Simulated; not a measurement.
## MgAu: the change of pressure with volume scale

All results are calculated. Periodic Kohn-Sham DFT of a crystal at fixed atoms, scaled to volume_scale times the given cell; pressure positive in compression, energy less spherical unpolarised free atoms, largest_vzz the field gradient of largest size among the nuclei.

The cell before it is scaled or strained (space group Pm-3m, No. 221):
```
CELL_PARAMETERS angstrom
3.25900 0.00000 0.00000
0.00000 3.25900 0.00000
0.00000 0.00000 3.25900
ATOMIC_POSITIONS crystal
Mg 0.50000 0.50000 0.50000
Au 0.00000 0.00000 0.00000
```

Settings of every row: method frozen-core PAW; functional PBE; relativity scalar; k mesh 11x11x11; filling fermi-dirac; smearing width 0.05 eV; wave cutoff 420 eV; paw set soft_2.

Atom start moment: 0 on all atoms.

Limits: no spin-orbit coupling on heavy atoms.

| row | volume scale | V (Å³/atom) | pressure (GPa) |
| --- | --- | --- | --- |
| 1 | 0.9405 | 16.277 | 10.995 |
| 2 | 0.98 | 16.961 | 6.03 |
| 3 | 1 | 17.307 | 3.907 |
| 4 | 1.02 | 17.653 | ? |
| 5 | 1.06 | 18.345 | -1.195 |

Question: what pressure should row 4 give?

Worked fit of pressure. Take u = (V_r/V)^(2/3) − 1 with V_r = 17.134 Å³ an atom, which is twice the finite (Eulerian) strain; such expansions in the strain, on which the Birch-Murnaghan equation of state is built, carry the rest volume and the bulk modulus. The shown rows have u = 0.0348, 0.00679, -0.00668, -0.04451. Least squares give pressure = 4.9393 + 158.114 × u + 456.25 × u² GPa; a straight line predicts inner rows, each left out in turn, worse (root mean square 0.47 against 0.0078 GPa). The rows lie off it by 0.001, -0.004, 0.004, -0.001. The pressure vanishes at u = -0.0347, or V = 18.07 Å³ an atom, and there the bulk modulus at fixed shape and fractions is B = −V dP/dV = (2/3)(1 + u) dP/du = 81.4 GPa. The withheld row has u = -0.0197, so the fit gives 4.9393 + 158.114 × (-0.0197) + 456.25 × (-0.0197)² = 2.002 GPa.

The calculation gave 2.011 GPa. The fit lies 0.009 GPa (0.074 % of the column's range) below it; its largest miss of a shown row is 0.004 GPa.

Timing: 5 timed runs behind this (inputs of 2 atoms) needed 3 to 15 s of wall time each (median 3 s), on one thread (processor not recorded). The program was a development build.
